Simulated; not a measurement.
# KMnP: computed DOS

```
K Mn P
1.0
     4.27500    0.00000    0.00000
     0.00000    4.27500    0.00000
     0.00000    0.00000    7.66800
K Mn P
2 2 2
Direct
  0.50000 0.00000 0.64400
  0.00000 0.50000 0.35600
  0.00000 0.00000 0.00000
  0.50000 0.50000 0.00000
  0.50000 0.00000 0.18800
  0.00000 0.50000 0.81200
```

The cell is COD entry 9008331, as deposited and not checked against the literature; nothing was relaxed.

Runs of this kind can end on a higher state of the open shell or of the magnetic order, so this needn't be the ground state of the method.

These are results of DFT, PBE, all-electron LAPW, scalar-relativistic, not measurements.

Numerical set-up: a Γ-centred 8×8×5 k mesh, Fermi–Dirac smearing of 0.08 eV, basis error target 1 meV/atom, spin-polarised from start moments Mn3 4, Mn4 4 μB, ending with a cell moment of 8.50 μB.

States per eV and cell, averaged over 0.6 eV, from -10.0 to 3.6 eV, with energies (bin centres) from the Fermi level; empty bins are left out. The partial columns, the largest 4 alone, are projections on Löwdin-orthogonalised atomic shells (those that the program's projection atoms carry: the occupied ones and, for some elements, an empty d or f shell; other empty shells have no column), summed over atoms of an element and both spins. Weights on diffuse s and p shells depend on that basis and aren't pure angular character.

| E (eV) | spin-up | spin-down | Mn 3d | P 3p | P 3s | K 4s |
| --- | --- | --- | --- | --- | --- | --- |
| -9.8 | 2.57 | 2.78 | 0.23 | 0.03 | 4.47 | 0.18 |
| -5.0 | 0.34 | 0.00 | 0.09 | 0.15 | 0.00 | 0.00 |
| -4.4 | 2.42 | 0.00 | 0.66 | 1.11 | 0.09 | 0.08 |
| -3.8 | 2.84 | 2.65 | 1.85 | 2.66 | 0.13 | 0.18 |
| -3.2 | 5.09 | 0.62 | 3.20 | 2.15 | 0.03 | 0.11 |
| -2.6 | 4.82 | 3.11 | 4.60 | 2.82 | 0.07 | 0.18 |
| -2.0 | 4.30 | 3.62 | 4.33 | 3.20 | 0.07 | 0.05 |
| -1.4 | 0.69 | 0.00 | 0.35 | 0.28 | 0.00 | 0.00 |
| -0.8 | 2.82 | 0.00 | 1.43 | 1.09 | 0.01 | 0.08 |
| -0.2 | 2.42 | 1.68 | 2.27 | 1.25 | 0.05 | 0.19 |
| 0.4 | 0.84 | 2.90 | 2.63 | 0.66 | 0.02 | 0.09 |
| 1.0 | 0.09 | 4.22 | 3.66 | 0.18 | 0.02 | 0.07 |
| 1.6 | 0.10 | 4.04 | 2.98 | 0.24 | 0.08 | 0.30 |
| 2.2 | 1.74 | 3.72 | 2.66 | 0.65 | 0.13 | 0.84 |
| 2.8 | 1.62 | 1.95 | 0.55 | 0.37 | 0.09 | 0.73 |
| 3.4 | 2.44 | 1.48 | 0.34 | 0.38 | 0.14 | 0.50 |

Q: Which of the resolved shells contributes most within 0.3 eV of the Fermi level?

A: Mn 3d, with 62 % of all states there; P 3p follows with 25 %.

Q: Where is the centre of the filled Mn 3d states between -14 eV and the top of the filled states?

A: -2.55 eV from the Fermi level.

Timing: the run behind this (6 atoms in its input) took 2.1 min (wall time) on 2 threads (processor not recorded). The program was a development build.
